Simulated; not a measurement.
## KCeS2: equation of state with PBE

KCeS2:

```xyz
4
Lattice="2.1179 1.2228 7.3251 -2.1179 1.2228 7.3251 0.0000 -2.4456 7.3251" Properties=species:S:1:pos:R:3 pbc="T T T"
Ce    0.0000    0.0000    0.0000
K     0.0000    0.0000   10.9876
S     0.0000    0.0000   16.1764
S     0.0000    0.0000    5.7989
```

The cell is a database's computed one.

```json
{"Program": "unnamed code", "Task": "equation of state", "Functional": "PBE", "Potentials or basis": "built-in PAW", "Cutoff": "420 eV", "Density cutoff": "1680 eV", "k mesh": "7 × 7 × 7", "Occupations": "fermi-dirac, width 0.05 eV", "Spin": "collinear spin, ferromagnetic start", "Starting moments": "[1.0, 0.0, 0.0, 0.0] μB"}
```

```json
{
  "Equilibrium volume": "28.44 Å³/atom",
  "Bulk modulus at fixed shape and positions": "45 GPa",
  "Pressure derivative of the bulk modulus": "3.4"
}
```

Energy against volume, from the lowest point:
| volume (Å³/atom) | energy (meV/atom) |
| --- | --- |
| 26.748 | 15.62 |
| 27.317 | 6.68 |
| 27.886 | 1.57 |
| 28.455 | 0.00 |
| 29.024 | 1.66 |
| 29.593 | 6.27 |
| 30.162 | 13.58 |

All runs of the series together: 2.3 min on 2 threads of Intel(R) Xeon(R) Platinum 8259CL CPU @ 2.50GHz (Skylake/Cascade Lake), with other jobs on the host.

Caveat: the cell was scaled at fixed shape and fractional positions, which overstates the stiffness of a crystal with free parameters, most of all of layers and chains; without U or exact exchange the f levels are misplaced, which can close gaps and shift moments and volumes. The state reached can hang on the start; a lower one may exist.
